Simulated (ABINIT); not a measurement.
# CuO (Tenorite) (P1) in ABINIT: convergence with nband

Aim: find how far nband must go before the results for CuO (Tenorite) settle, at PBE. This setting moves, with any that are tied to it; all else stays.

All numbers are computed with ABINIT 10.8.3 (patched build); they aren't measurements. Logs are shortened: lines on timing, memory, paths and dates and some standing lists are left out, and cuts for length are marked. The log counts tension as positive stress, the text compression.

## 1. The cell of the first run

The typed cell holds 4 atoms: a = 2.904 Å, b = 2.904 Å, c = 5.132 Å, α = 97.78°, β = 97.78°, γ = 72.32°.

The cell isn't the ideal one: atoms moved at random, drawn with an rms of 0.05 Å.

## 2. With nband 26

The input, run.abi:

```
# Pseudopotentials
pp_dirpath "./"
pseudos "Cu.GGA_PBE-JTH.xml, O.GGA_PBE-JTH.xml"

# Structure
acell 2.903984019 2.903984019 5.1321 Angstrom
rprim
     0.8073908068    -0.5900170210     0.0000000000
     0.8073908068     0.5900170210     0.0000000000
    -0.1676807457     0.0000000000     0.9858413501
ntypat 2
znucl 29 8
natom 4
typat 1 1 2 2
xcart
     1.3909888050    -1.6697562461     4.7349262019
     2.2754426672     1.5848402152    -0.0260344645
     3.0941603088     0.5744184510     7.2757675544
     3.9685271532    -0.5254070135     2.4680634077
chkprim 0
chksymtnons 0
tolsym 1.0e-6

# Plane-wave basis
ecut 26.0
pawecutdg 48.0
pawxcdev 0

# k points
kptopt 1
ngkpt 8 8 4
nshiftk 1
shiftk 0.0 0.0 0.0

# Exchange and correlation
ixc 11

# Bands and occupations
nband 26
occopt 7
tsmear 0.1 eV

# SCF cycle
nstep 100
tolvrs 1.0e-9

# Output
iomode 3
prtwf 0
prtden 0
prteig 0
prtebands 0
```

Potentials or basis: JTH PAW PBE v2.0.

Command:

```console
$ mpirun --bind-to none -np 4 abinit run.abi > log 2>&1
```

Run time: 1.9 min. Hardware: 4 MPI ranks of Arm Neoverse V1, shared host; peak memory 0.52 GiB.

It converged, with:

* Free energy: -11650.3981 eV
* Pressure: 6.4 GPa
* Largest force: 1.611 eV/Å
* Band gap on the k mesh: none (metal or under the smearing width)
* Valence electrons inside the program's atomic spheres: Cu 17.31, 17.32; O 4.51

## 3. With nband 27

run.abi, as its differences from that of step 2:

```diff
@@ -38,3 +38,3 @@
 # Bands and occupations
-nband 26
+nband 27
 occopt 7
```

Potentials or basis: JTH PAW PBE v2.0.

Command:

```console
$ mpirun --bind-to none -np 4 abinit run.abi > log 2>&1
```

It took 2.7 min on 4 MPI ranks of Arm Neoverse V1, shared host; peak memory 0.52 GiB.

Results (log left out):

```yaml
Free_energy: -11650.3981 eV
Pressure: 6.4 GPa
Largest_force: 1.611 eV/Å
Band_gap_on_the_k_mesh: none (metal or under the smearing width)
Valence_electrons_inside_the_program's_atomic_spheres: Cu 17.31, 17.32; O 4.51
```

## 4. With nband 28

run.abi, as its differences from that of step 3:

```diff
@@ -38,3 +38,3 @@
 # Bands and occupations
-nband 27
+nband 28
 occopt 7
```

Command:

```console
$ mpirun --bind-to none -np 4 abinit run.abi > log 2>&1
```

Wall time 1.8 min (4 MPI ranks of Arm Neoverse V1, shared host); peak memory 0.52 GiB.

Results (log left out):

```
Free energy                                           : -11650.3981 eV
Pressure                                              : 6.4 GPa
Largest force                                         : 1.611 eV/Å
Band gap on the k mesh                                : none (metal or under the smearing width)
Valence electrons inside the program's atomic spheres : Cu 17.31, 17.32; O 4.51
```

## 5. With nband 30

run.abi, as its differences from that of step 4:

```diff
@@ -38,3 +38,3 @@
 # Bands and occupations
-nband 28
+nband 30
 occopt 7
```

Command:

```console
$ mpirun --bind-to none -np 4 abinit run.abi > log 2>&1
```

Wall time 1.8 min (4 MPI ranks of Arm Neoverse V1, shared host); peak memory 0.52 GiB.

The run converged. Its results:

* Free energy: -11650.3981 eV
* Pressure: 6.4 GPa
* Largest force: 1.611 eV/Å
* Band gap on the k mesh: none (metal or under the smearing width)
* Valence electrons inside the program's atomic spheres: Cu 17.31, 17.32; O 4.51

## 6. With nband 34

run.abi, as its differences from that of step 5:

```diff
@@ -38,3 +38,3 @@
 # Bands and occupations
-nband 30
+nband 34
 occopt 7
```

Potentials or basis: JTH PAW PBE v2.0.

Command:

```console
$ mpirun --bind-to none -np 4 abinit run.abi > log 2>&1
```

Wall time 1.8 min (4 MPI ranks of Arm Neoverse V1, shared host); peak memory 0.52 GiB.

It converged, with:

```yaml
Free_energy: -11650.3981 eV
Pressure: 6.4 GPa
Largest_force: 1.611 eV/Å
Band_gap_on_the_k_mesh: none (metal or under the smearing width)
Valence_electrons_inside_the_program's_atomic_spheres: Cu 17.31, 17.32; O 4.51
```

## 7. With nband 40

run.abi, as its differences from that of step 6:

```diff
@@ -38,3 +38,3 @@
 # Bands and occupations
-nband 34
+nband 40
 occopt 7
```

Potentials or basis: JTH PAW PBE v2.0.

Command:

```console
$ mpirun --bind-to none -np 4 abinit run.abi > log 2>&1
```

run.abo:

```text
.Version 10.8.3 of ABINIT
 Symmetries : space group P1 (#  1); Bravais aP (primitive triclinic)
================================================================================
 Values of the parameters that define the memory need of the present run
     intxc =       0    ionmov =       0      iscf =      17    lmnmax =      18
     lnmax =       6     mgfft =      48  mpssoang =       3    mqgrid =    3001
     natom =       4  nloc_mem =       2    nspden =       1   nspinor =       1
    nsppol =       1      nsym =       1    n1xccc =       1    ntypat =       2
    occopt =       7   xclevel =       2
       mpw =        1757          nfft =       34992          nkpt =         132
Pmy_natom=         1
 PAW method is used; the additional fine FFT grid is defined by:
   mgfftf=        64    nfftf =     82944
================================================================================
================================================================================

--------------------------------------------------------------------------------
------------- Echo of variables that govern the present computation ------------
--------------------------------------------------------------------------------
 -outvars: echo values of preprocessed input variables --------
            acell      5.4877344699E+00  5.4877344699E+00  9.6982634508E+00 Bohr
              amu      6.35460000E+01  1.59994000E+01
          chkprim           0
      chksymtnons           0
             ecut      2.60000000E+01 Hartree
                       outvar_i_n : Printing only first  50 k-points.
              ixc          11
                       outvar_i_n : Printing only first  50 k-points.
         kptrlatt        8    0    0      0    8    0      0    0    4
          kptrlen      3.87930538E+01
            natom           4
            nband          40
            ngfft          27      27      48
[... 236 lines left out ...]
...

--- !EnergyTermsDC
iteration_state     : {dtset: 1, }
comment             : '"Double-counting" decomposition of free energy'
band_energy         : -4.34988185124376E+01
Ewald energy        : -2.48224143320975E+02
psp_core            :  1.52386630824321E+01
xc_dc               : -1.01074977490289E+02
PAW spherical_terms : -5.05845656545226E+01
internal            : -4.28143841895793E+02
'-kT*entropy'       : -3.90020031431440E-04
total_energy_dc     : -4.28144231915824E+02
total_energy_dc_eV  : -1.16503980636504E+04
...

--- !EnergyTermsWithPAWCore
iteration_state     : {dtset: 1, }
comment             : 'Components of total free energy, including PAW core contributions'
Total energy        : -3.46041482609150E+03
Total energy DC     : -3.46041482589119E+03
Total energy (eV)   : -9.41626844040950E+04
Total energy DC (eV): -9.41626843986441E+04
...

 Cartesian components of stress tensor (hartree/bohr^3)
  sigma(1 1)= -2.34271224E-04  sigma(3 2)= -2.61810760E-05
  sigma(2 2)= -2.22713558E-04  sigma(3 1)=  9.46591853E-05
  sigma(3 3)= -1.91797848E-04  sigma(2 1)=  3.13036234E-07

-Cartesian components of stress tensor (GPa)         [Pressure=  6.3626E+00 GPa]
- sigma(1 1)= -6.89249737E+00  sigma(3 2)= -7.70273850E-01
- sigma(2 2)= -6.55245910E+00  sigma(3 1)=  2.78496938E+00
- sigma(3 3)= -5.64288750E+00  sigma(2 1)=  9.20984397E-03

== END DATASET(S) ==============================================================
================================================================================

 -outvars: echo values of variables after computation  --------
            acell      5.4877344699E+00  5.4877344699E+00  9.6982634508E+00 Bohr
           etotal     -4.2814423192E+02
            fcart     -4.1389745159E-03  4.4299142461E-03  1.7255346178E-02
                      -2.2126823450E-02  1.0358090359E-02  1.6077755951E-02
                       1.8006014015E-02 -1.4888485225E-02 -2.0863607778E-02
                       8.2597839503E-03  1.0048061936E-04 -1.2469494351E-02
            rprim      8.0739080680E-01 -5.9001702100E-01  0.0000000000E+00
                       8.0739080680E-01  5.9001702100E-01  0.0000000000E+00
                      -1.6768074570E-01  0.0000000000E+00  9.8584135010E-01
           strten     -2.3427122407E-04 -2.2271355803E-04 -1.9179784762E-04
                      -2.6181076000E-05  9.4659185300E-05  3.1303623405E-07
           xangst      7.3607957573E-01 -8.8359695260E-01  2.5056150397E+00
                       1.2041124034E+00  8.3866132424E-01 -1.3776845302E-02
                       1.6373591212E+00  3.0396915359E-01  3.8501703790E+00
                       2.1000541289E+00 -2.7803341780E-01  1.3060429095E+00
             xred      5.0570199964E-01 -9.9960000367E-03  4.9523599965E-01
                       1.1542999973E-02  5.0101499967E-01 -2.7230000009E-03
                       4.0011799969E-01  5.7752499957E-01  7.6098799946E-01
                       5.7634699959E-01  4.1407699969E-01  2.5813999982E-01
 Calculation completed.
```

Wall time 2.1 min (4 MPI ranks of Arm Neoverse V1, shared host); peak memory 0.56 GiB.

What came out:

| Item | Value |
| --- | --- |
| Free energy | -11650.3981 eV |
| Pressure | 6.4 GPa |
| Largest force | 1.611 eV/Å |
| Band gap on the k mesh | none (metal or under the smearing width) |
| Valence electrons inside the program's atomic spheres | Cu 17.31, 17.32; O 4.51 |

## 8. Result

```
nband  energy less the tightest run, at zero smearing (meV/atom)  SCF cycles  CPU time (s)
   26                                                       0.00          27           450
   27                                                       0.00          38           640
   28                                                       0.00          24           430
   30                                                       0.00          22           430
   34                                                       0.00          20           440
   40                                                       0.00          19           490
```

Against the tightest run, the energy stays within 1 meV/atom from 26 on. The tightest run that finished is the yardstick and may itself not be fully converged.

Caveats: the run has no spin polarisation; semilocal functionals often make such compounds metallic where correlation or magnetic order opens a gap, which also shifts bond lengths.
